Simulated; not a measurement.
Space group Aea2 (No. 41). a = 6.074 Å, b = 5.896 Å, c = 6.324 Å, α = 90.00°, β = 90.00°, γ = 90.00°
```tsv
atom	site	symmetry	x	y	z
S	4a	..2	0.0000	0.5000	0.4986
O	8b	1	0.1391	0.1533	0.1187
```

Equation of state of this SO2 structure (not necessarily the ground state), with shape and atoms relaxed at each volume where symmetry leaves them free. Level of theory: DFT PBEsol, scalar-relativistic, plane waves, PAW.

Cutoff 420 eV; k points 4×6×6 on the computed 6-atom cell (Γ-centred); Gaussian smearing, width 0.02 eV; no spin polarisation.

```
V (Å³/atom) E − E(largest V) (meV/atom) P (GPa) gap on mesh (eV)
     17.742                         0.48     0.36              2.55
     18.308                        -0.46     0.17              2.63
     18.875                        -0.79     0.01              2.69
     19.441                        -0.54    -0.12              2.75
     20.007                         0.00    -0.21              2.80
```

Q: Fit a third-order Birch–Murnaghan equation to E(V).

A: V0 = 18.89 Å³/atom, B0 = 5 GPa, B0' = 9.5. B0' is unusual or poorly fixed by this range. Weakly bound parts are held here without a dispersion correction, so V0, B0 and B0' are rough as values of the real crystal.

The cell holds molecules, and where no dispersion correction was added their binding is poorly described.

The gaps are read on the mesh, which can miss the band edges, so they can be too wide.

Cost: 5 runs of about 7.4 core-minutes in all, on Arm Neoverse V1 (shared hosts).